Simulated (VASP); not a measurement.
CsIO3 under changes of volume

One of the cells (20.670 Å³/atom); the others are scaled copies at fixed shape and fractional positions:

```
CELL_PARAMETERS angstrom
4.69288 0.00000 0.00000
0.00000 4.69288 0.00000
0.00000 0.00000 4.69288
ATOMIC_POSITIONS crystal
Cs 0.00000 0.00000 0.00000
I 0.50000 0.50000 0.50000
O 0.00000 0.50000 0.00000
O 0.50000 0.00000 0.00000
O 0.00000 0.00000 0.50000
```

```yaml
Program: VASP 6.6.1
Functional: PBE
Potentials_or_basis: VASP PAW PBE potentials, release 64 (Cs_sv, I, O)
Cutoff: 520 eV
k_mesh: 6 × 6 × 6
Occupations: fermi-dirac, width 0.05 eV
Spin: no spin polarisation
```

```csv
volume (Å³/atom),energy over the lowest point (meV/atom),pressure (GPa)
19.049,?,?
19.454,0.12,0.5
19.860,0.00,-0.5
20.670,6.85,-2.2
21.076,13.23,-2.9
21.481,21.28,-3.5
```

Problem. What does the run at 19.049 Å³/atom give?

Solution. Energy over the lowest point 2.98 meV/atom; pressure 1.6 GPa.

Worked out: A Birch-Murnaghan fit of order 3 (a polynomial in V^(-2/3)) to the other rows has its minimum at 19.67 Å³/atom with B0 = V·E''(V) = 50 GPa and B' = 5.3. It gives 3.03 meV/atom at 19.049 Å³/atom, against the run's 2.98, and -dE/dV = 1.8 GPa, against 1.6.

Energies are extrapolated to zero smearing.

Run times: 6 timed runs behind this (PBE equation of state; inputs of 5 atoms) took 70 s to 1.7 min of wall time each (median 79 s), on one MPI rank of Intel Xeon Platinum 8375C (Ice Lake). Launch command: `mpirun -np 1 vasp_std > vasp.out`. The hosts were shared with other jobs, which can slow a run.
